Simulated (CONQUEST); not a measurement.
# Cu2Se (Berzelianite) under changes of volume

One of the cells (16.598 Å³/atom); the others are scaled copies at fixed shape and fractional positions:

```
Se Cu
1.0
     4.12950    0.00000    0.00000
     0.00000    4.12950    0.00000
     0.00000    0.00000    5.84000
Se Cu
2 4
Cartesian
  0.0000 0.0000 0.0000
  2.0648 2.0648 2.9200
  0.0000 0.0000 2.9200
  2.0648 2.0648 0.0000
  0.0000 2.0648 1.4600
  2.0648 0.0000 4.3800
```

```yaml
Program: CONQUEST 1.3
Functional: PBE
Potentials_or_basis: PseudoDojo NC PBE, DZP, grid of 48 × 48 × 64 points
k_mesh: 7 × 7 × 5
Occupations: fermi-dirac, width 0.05 eV
Spin: no spin polarisation
```

| volume (Å³/atom) | energy over the lowest point (meV/atom) | pressure (GPa) |
| --- | --- | --- |
| 15.602 | 17.89 | 5.9 |
| 15.934 | 7.77 | 3.9 |
| 16.266 | ? | ? |
| 16.598 | 0.00 | -0.1 |
| 16.930 | 1.77 | -1.6 |
| 17.262 | 6.26 | -2.8 |
| 17.594 | 13.60 | -4.3 |

**Question.** What does the run at 16.266 Å³/atom give?

**Answer.** Energy over the lowest point 1.52 meV/atom; pressure 2.0 GPa.

Worked out: A Birch-Murnaghan fit of order 3 (a polynomial in V^(-2/3)) to the other rows has its minimum at 16.61 Å³/atom with B0 = V·E''(V) = 83 GPa and B' = 5.2. It gives 1.96 meV/atom at 16.266 Å³/atom, against the run's 1.52, and -dE/dV = 1.8 GPa, against 2.0.

Energies are extrapolated to zero smearing.

Caveats: the basis of atomic orbitals isn't converged, which shifts pressures, moduli and gaps; the run has no spin polarisation; the run breaks the cell's symmetry a little (some runs).

Run times: 7 timed runs behind this (PBE equation of state) took 2.7 to 3.4 min of wall time each (median 2.9 min), on one thread of Intel Xeon Platinum 8488C (Sapphire Rapids). Launch command: `OMP_NUM_THREADS=1 Conquest`. The hosts were shared with other jobs, which can slow a run.
